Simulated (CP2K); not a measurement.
# HfS2 (P-3m1) in CP2K: notebook

Runs on HfS2. Level: PBE. Tasks: band structure.

All numbers are computed with CP2K 2026.2; they aren't measurements. Logs are shortened: lines on timing, memory, paths and dates and some standing lists are left out, and cuts for length are marked.

**What was measured.**

“Stress-Tuned Optical Transitions in Layered 1T-MX2 (M= Hf, Zr, Sn; X= S, Se) Crystals”, 2022, arxiv:2210.12074 quotes, for a bulk crystal of HfS2: band gap 1.96 eV (indirect).

How close the calculation comes is told below.

## (1) The structure

Symmetry: P-3m1, No. 164, trigonal system. The conventional cell has a = 3.640 Å, b = 3.640 Å, c = 6.056 Å, α = 90.00°, β = 90.00°, γ = 120.00°. Around Hf (site symmetry -3m) lie 6 S at 2.54 Å. S (site symmetry 3m) is surrounded by 3 Hf at 2.54 Å.

The cell is a database's computed one.

## (2) Band structure, PBE

Input file hfs2_bands.inp:

```
&GLOBAL
  PROJECT hfs2_bands
  RUN_TYPE ENERGY_FORCE
  PRINT_LEVEL LOW
&END GLOBAL
&FORCE_EVAL
  METHOD QS
  STRESS_TENSOR ANALYTICAL
  &DFT
    BASIS_SET_FILE_NAME BASIS_MOLOPT
    POTENTIAL_FILE_NAME GTH_POTENTIALS
    &MGRID
      CUTOFF 500
      REL_CUTOFF 60
      NGRIDS 4
    &END MGRID
    &QS
      METHOD GPW
      EPS_DEFAULT 1.0E-9
    &END QS
    &KPOINTS
      SCHEME MONKHORST-PACK 8 8 5
      GAMMA_CENTERED T
      SYMMETRY T
      SYMMETRY_BACKEND SPGLIB
    &END KPOINTS
    &SCF
      SCF_GUESS ATOMIC
      EPS_SCF 1.0E-6
      MAX_SCF 100
      ADDED_MOS 6
      CHOLESKY OFF
      EPS_EIGVAL 1.0E-7
      &DIAGONALIZATION ON
        ALGORITHM STANDARD
      &END DIAGONALIZATION
      &MIXING ON
        METHOD BROYDEN_MIXING
        ALPHA 0.4
        BETA 1.5
        NBUFFER 8
      &END MIXING
      &SMEAR ON
        METHOD FERMI_DIRAC
        ELECTRONIC_TEMPERATURE [K] 580.226
      &END SMEAR
    &END SCF
    &XC
      &XC_FUNCTIONAL
        &GGA_X_PBE
        &END GGA_X_PBE
        &GGA_C_PBE
        &END GGA_C_PBE
      &END XC_FUNCTIONAL
    &END XC
    &PRINT
      &KPOINTS ON
      &END KPOINTS
      &MULLIKEN ON
      &END MULLIKEN
      &MO ON
        ENERGIES T
        OCCUPATION_NUMBERS T
        &EACH
          QS_SCF 0
        &END EACH
        ADD_LAST NUMERIC
      &END MO
      &LOWDIN ON
      &END LOWDIN
      &HIRSHFELD ON
        SHAPE_FUNCTION DENSITY
      &END HIRSHFELD
      &BAND_STRUCTURE
        FILE_NAME bands.bs
        ADDED_MOS 2
        &KPOINT_SET
          UNITS B_VECTOR
          NPOINTS 8
          SPECIAL_POINT GAMMA 0.00000000 0.00000000 0.00000000
          SPECIAL_POINT M 0.50000000 0.00000000 0.00000000
          SPECIAL_POINT K 0.33333333 0.33333333 0.00000000
          SPECIAL_POINT GAMMA 0.00000000 0.00000000 0.00000000
          SPECIAL_POINT A 0.00000000 0.00000000 0.50000000
          SPECIAL_POINT L 0.50000000 0.00000000 0.50000000
          SPECIAL_POINT H 0.33333333 0.33333333 0.50000000
          SPECIAL_POINT A 0.00000000 0.00000000 0.50000000
        &END KPOINT_SET
        &KPOINT_SET
          UNITS B_VECTOR
          NPOINTS 8
          SPECIAL_POINT L 0.50000000 0.00000000 0.50000000
          SPECIAL_POINT M 0.50000000 0.00000000 0.00000000
        &END KPOINT_SET
        &KPOINT_SET
          UNITS B_VECTOR
          NPOINTS 8
          SPECIAL_POINT K 0.33333333 0.33333333 0.00000000
          SPECIAL_POINT H 0.33333333 0.33333333 0.50000000
        &END KPOINT_SET
      &END BAND_STRUCTURE
    &END PRINT
  &END DFT
  &SUBSYS
    &CELL
      ABC 3.6396641800 3.6396641800 6.0555624700
      ALPHA_BETA_GAMMA 90.0000000000 90.0000000000 120.0000000002
      PERIODIC XYZ
    &END CELL
    &COORD
      SCALED
      Hf  0.0000000000 0.0000000000 0.0000000000
      S   0.3333333333 0.6666666667 0.2360479500
      S   0.6666666667 0.3333333333 0.7639520500
    &END COORD
    &KIND Hf
      BASIS_SET SZV-MOLOPT-SR-GTH-q12
      POTENTIAL GTH-PBE-q12
    &END KIND
    &KIND S
      BASIS_SET SZV-MOLOPT-SR-GTH-q6
      POTENTIAL GTH-PBE-q6
    &END KIND
    &PRINT
      &ATOMIC_COORDINATES ON
      &END ATOMIC_COORDINATES
      &CELL ON
      &END CELL
      &SYMMETRY ON
      &END SYMMETRY
    &END PRINT
  &END SUBSYS
  &PRINT
    &FORCES ON
    &END FORCES
    &STRESS_TENSOR ON
    &END STRESS_TENSOR
  &END PRINT
&END FORCE_EVAL
```

Potentials or basis: GTH_POTENTIALS Hf GTH-PBE-q12, S GTH-PBE-q6; SZV-MOLOPT-SR-GTH basis.

Launch:

```sh
> OMP_NUM_THREADS=1 cp2k.psmp -i hfs2_bands.inp -o hfs2_bands.out
```

hfs2_bands.out:

```text

 CP2K| version string:                                       CP2K version 2026.2
 CP2K| Input file name                                            hfs2_bands.inp

 GLOBAL| Force Environment number                                              1
 GLOBAL| Basis set file name                                        BASIS_MOLOPT
 GLOBAL| Potential file name                                      GTH_POTENTIALS
 GLOBAL| MM Potential file name                                     MM_POTENTIAL
 GLOBAL| Coordinate file name                                      __STD_INPUT__
 GLOBAL| Method name                                                        CP2K
 GLOBAL| Project name                                                 hfs2_bands
 GLOBAL| Run type                                                   ENERGY_FORCE
 GLOBAL| FFT library                                                       FFTW3
[... 6 lines left out ...]
 GLOBAL| Total number of message passing processes                             1
 GLOBAL| Number of threads for this process                                    1
 GLOBAL| CPU model name                          Intel(R) Xeon(R) Platinum 8488C

 CELL| Volume [angstrom^3]:                                            69.471672
 CELL| Vector a [angstrom]:       3.640     0.000     0.000   |a| =     3.639664
 CELL| Vector b [angstrom]:      -1.820     3.152     0.000   |b| =     3.639664
 CELL| Vector c [angstrom]:       0.000     0.000     6.056   |c| =     6.055562
 CELL| Angle (b,c), alpha [degree]:                                    90.000000
 CELL| Angle (a,c), beta  [degree]:                                    90.000000
 CELL| Angle (a,b), gamma [degree]:                                   120.000000
 CELL| Numerically orthorhombic:                                              NO
 CELL| Periodicity                                                           XYZ

 CELL_REF| Volume [angstrom^3]:                                        69.471672
 CELL_REF| Vector a [angstrom     3.640     0.000     0.000   |a| =     3.639664
 CELL_REF| Vector b [angstrom    -1.820     3.152     0.000   |b| =     3.639664
 CELL_REF| Vector c [angstrom     0.000     0.000     6.056   |c| =     6.055562
 CELL_REF| Angle (b,c), alpha [degree]:                                90.000000
 CELL_REF| Angle (a,c), beta  [degree]:                                90.000000
 CELL_REF| Angle (a,b), gamma [degree]:                               120.000000
 CELL_REF| Numerically orthorhombic:                                          NO
 CELL_REF| Periodicity                                                       XYZ
[... 10 lines left out ...]

  Total number of            - Atomic kinds:                                   2
                             - Atoms:                                          3
                             - Shell sets:                                     3
                             - Shells:                                         8
                             - Primitive Cartesian functions:                 14
                             - Cartesian basis functions:                     19
                             - Spherical basis functions:                     18

  Maximum angular momentum of- Orbital basis functions:                        2
                             - Local part of the GTH pseudopotential:          2
                             - Non-local part of the GTH pseudopotential:      4

 MODULE QUICKSTEP: ATOMIC COORDINATES IN ANGSTROM

   Atom Kind Element         X             Y             Z       Z(eff)     Mass
      1    1 Hf   72      0.000000      0.000000      0.000000  12.0000 178.4900
      2    2 S    16     -0.000000      2.101361      1.429403   6.0000  32.0650
      3    2 S    16      1.819832      1.050681      4.626159   6.0000  32.0650

 Crystal Symmetry Information
       International Symbol:                                               P-3m1
       Point Group Symbol:                                                   -3m
       Schoenflies Symbol:                                                 D3d^3
       Number of Symmetry Operations:                                         12

 SCF PARAMETERS         Density guess:                                    ATOMIC
                        --------------------------------------------------------
                        max_scf:                                             100
[... 7 lines left out ...]
                        --------------------------------------------------------
                        level_shift [a.u.]:                             0.000000
                        added MOs                                         6    0
                        --------------------------------------------------------
                        Mixing method:                            BROYDEN_MIXING
                                                charge density mixing in g-space
[... 81 lines left out ...]
     6 Broy./Diag. 0.40E+00    0.5     0.00276925       -69.4808222781 -1.34E-02
     7 Broy./Diag. 0.40E+00    0.5     0.00062525       -69.4798697291  9.53E-04
     8 Broy./Diag. 0.40E+00    0.5     0.00121939       -69.4755134343  4.36E-03
     9 Broy./Diag. 0.40E+00    0.5     0.00024241       -69.4672941672  8.22E-03
    10 Broy./Diag. 0.40E+00    0.5     0.00010023       -69.4637171509  3.58E-03
    11 Broy./Diag. 0.40E+00    0.5     0.00003754       -69.4621325859  1.58E-03
    12 Broy./Diag. 0.40E+00    0.5     0.00000410       -69.4620039103  1.29E-04
    13 Broy./Diag. 0.40E+00    0.5     0.00000435       -69.4620146070 -1.07E-05
    14 Broy./Diag. 0.40E+00    0.5     0.00000039       -69.4620178999 -3.29E-06

  *** SCF run converged in    14 steps ***

  Electronic density on regular grids:        -23.9999999827        0.0000000173
  Core density on regular grids:               23.9999999738       -0.0000000262
  Total charge density on r-space grids:       -0.0000000089
  Total charge density g-space grids:          -0.0000000089

  Overlap energy of the core charge distribution:               0.00000000061556
  Self energy of the core charge distribution:               -120.89776790309064
  Core Hamiltonian energy:                                     28.79661342063688
  Hartree energy:                                              33.67938098942133
  Exchange-correlation energy:                                -11.04024422762154
  Electronic entropic energy:                                  -0.00000017988183
  Fermi energy:                                                 0.27726443859314

  Total energy:                                               -69.46201789992172
  Total energy (extrapolated to T->0):                        -69.46201780998081

 MO| EIGENVALUES AND OCCUPATION NUMBERS FOR K POINT 1
 MO|
 MO|  Index      Eigenvalue [a.u.]        Eigenvalue [eV]             Occupation
 MO|      1              -1.949623             -53.051950               2.000000
 MO|      2              -0.882035             -24.001382               2.000000
 MO|      3              -0.879778             -23.939986               2.000000
 MO|      4              -0.875432             -23.821718               2.000000
 MO|      5              -0.183407              -4.990767               2.000000
 MO|      6              -0.168796              -4.593170               2.000000
[... 322 lines left out ...]
 MO|     17               0.507775              13.817257               0.000000
 MO|     18               0.594274              16.171024               0.000000
 MO| Sum:                                                              24.000000
 MO| E(Fermi):            0.277264 a.u.          7.544749 eV

 [... the levels of further k-points ...]

 !-----------------------------------------------------------------------------!
                     Mulliken Population Analysis

 #  Atom  Element  Kind  Atomic population                           Net charge
       1     Hf       1         11.897765                              0.102235
       2     S        2          6.051118                             -0.051118
       3     S        2          6.051118                             -0.051118
 # Total charge                             24.000000                  0.000000

 !-----------------------------------------------------------------------------!

 !-----------------------------------------------------------------------------!
                           Hirshfeld Charges

  #Atom  Element  Kind  Ref Charge     Population                    Net charge
      1       Hf     1      12.000         11.620                         0.380
      2       S      2       6.000          6.190                        -0.190
      3       S      2       6.000          6.190                        -0.190

  Total Charge                                                            0.000
 !-----------------------------------------------------------------------------!

 LOWDIN POPULATION ANALYSIS

 #  Atom  Element  Kind  Atomic population                           Net charge
       1     Hf       1         11.999795                              0.000205
       2     S        2          6.000103                             -0.000103
       3     S        2          6.000103                             -0.000103
 # Total charge                             24.000000                 -0.000000

 KPOINTS| Band Structure Calculation
 KPOINTS| Number of k-point sets                                               3
 KPOINTS| Number of added MOs/bands                                            2
 KPOINTS| Number of k-points in set    1                                      57
 KPOINTS| In units of b-vector [2pi/Bohr]
 KPOINTS| Special point     1       GAMMA     0.000000     0.000000     0.000000
 KPOINTS| Special point     2           M     0.500000     0.000000     0.000000
 KPOINTS| Special point     3           K     0.333333     0.333333     0.000000
 KPOINTS| Special point     4       GAMMA     0.000000     0.000000     0.000000
 KPOINTS| Special point     5           A     0.000000     0.000000     0.500000
 KPOINTS| Special point     6           L     0.500000     0.000000     0.500000
 KPOINTS| Special point     7           H     0.333333     0.333333     0.500000
 KPOINTS| Special point     8           A     0.000000     0.000000     0.500000
 KPOINTS| Number of k-points in set    2                                       9
 KPOINTS| In units of b-vector [2pi/Bohr]
 KPOINTS| Special point     1           L     0.500000     0.000000     0.500000
 KPOINTS| Special point     2           M     0.500000     0.000000     0.000000
 KPOINTS| Number of k-points in set    3                                       9
 KPOINTS| In units of b-vector [2pi/Bohr]
 KPOINTS| Special point     1           K     0.333333     0.333333     0.000000
 KPOINTS| Special point     2           H     0.333333     0.333333     0.500000

 ENERGY| Total FORCE_EVAL ( QS ) energy [hartree]            -69.462026062586361

 FORCES| Atomic forces [hartree/bohr]
 FORCES|   Atom     x               y               z               |f|
 FORCES|      1 -8.48520871E-10 -5.09034386E-10  2.61564745E-07   2.61566616E-07
 FORCES|      2 -2.84710464E-08  1.16043117E-07 -3.19081733E-02   3.19081733E-02
 FORCES|      3  2.93177984E-08 -1.15536825E-07  3.19079117E-02   3.19079117E-02
 FORCES| Sum    -1.76881747E-12 -2.74256593E-12 -4.07932299E-11
 FORCES| Total atomic force                                       4.09235628E-11

 STRESS| Analytical stress tensor [bar]
 STRESS|                        x                   y                   z
 STRESS|      x       -1.01957244569E+05   1.76430113844E-02  -2.06234305900E-02
 STRESS|      y        1.76430113844E-02  -1.01957722588E+05  -1.56564816529E+00
 STRESS|      z       -2.06234305900E-02  -1.56564816529E+00  -9.66565706595E+04
 STRESS| 1/3 Trace                                            -1.00190512606E+05
 STRESS| Determinant                                          -1.00477679934E+15

 STRESS| Eigenvectors and eigenvalues of the analytical stress tensor [bar]
 STRESS|                        1                   2                   3
 STRESS| Eigenvalues  -1.01957723700E+05  -1.01957243920E+05  -9.66565701970E+04
 STRESS|      x          -0.036785309531      0.999323191459     -0.000003891701
 STRESS|      y           0.999323147925      0.036785306779     -0.000295341098
 STRESS|      z           0.000294998051      0.000014753281      0.999999956379
```

Wall time 9.1 s (1 thread of Intel Xeon Platinum 8488C (Sapphire Rapids), shared host); peak memory 0.34 GiB.

What came out:

| Item | Value |
| --- | --- |
| Free energy | -1890.1579 eV |
| Pressure | -10.0 GPa |
| Largest force | 1.641 eV/Å |
| Band gap on the k mesh | 0.97 eV, indirect (least direct gap 1.27 eV) |
| Band gap along the path | 0.95 eV, indirect (least direct gap 1.27 eV) |
| Mulliken charges | Hf +0.10; S -0.05 e |
| Hirshfeld charges | Hf +0.38; S -0.19 e |

Forces in eV/Å, atoms in the order of the input:
```
Hf   0.000  0.000  0.000
S    0.000  0.000 -1.641
S    0.000  0.000  1.641
```

Levels at the corners of the path, in eV from the valence-band top:
```
point  band 8  band 9  band 10  band 11  band 12  band 13  band 14  band 15  band 16  band 17
    Γ   -3.65   -3.65    -0.05    -0.05    -0.01     1.26     1.26     2.89     5.87     6.16
    M   -3.27   -2.87    -2.11    -1.30    -0.94     0.98     2.95     3.14     6.78     7.55
    K   -3.80   -3.80    -2.11    -2.11    -1.19     2.01     3.28     3.28     6.96     6.96
    Γ   -3.65   -3.65    -0.05    -0.05    -0.01     1.26     1.26     2.89     5.87     6.16
    A   -3.62   -3.62    -1.31    -0.15    -0.15     1.25     1.25     2.61     6.26     6.26
    L   -3.38   -2.74    -2.56    -0.74    -0.58     0.95     2.95     3.15     6.67     7.41
    H   -3.92   -3.92    -1.94    -1.94    -1.51     2.07     3.15     3.15     7.25     7.25
    A   -3.62   -3.62    -1.31    -0.15    -0.15     1.25     1.25     2.61     6.26     6.26
    L   -3.38   -2.74    -2.56    -0.74    -0.58     0.95     2.95     3.15     6.67     7.41
    M   -3.27   -2.87    -2.11    -1.30    -0.94     0.98     2.95     3.14     6.78     7.55
    K   -3.80   -3.80    -2.11    -2.11    -1.19     2.01     3.28     3.28     6.96     6.96
    H   -3.92   -3.92    -1.94    -1.94    -1.51     2.07     3.15     3.15     7.25     7.25
```

Caveat: a minimal basis gives rough bond lengths, pressures and levels; Mulliken charges move with the basis; spin-orbit coupling is left out, which moves the levels of the heavy elements; this functional lacks dispersion, which binds the layers, so the pressure and a relaxed spacing across them are unreliable; the basis of atomic orbitals isn't converged, which shifts pressures, moduli and gaps; forces of over 1 eV/Å show positions far from the minimum, so gaps and moduli don't describe the material at rest.

(Continued in part 2 of 3.)
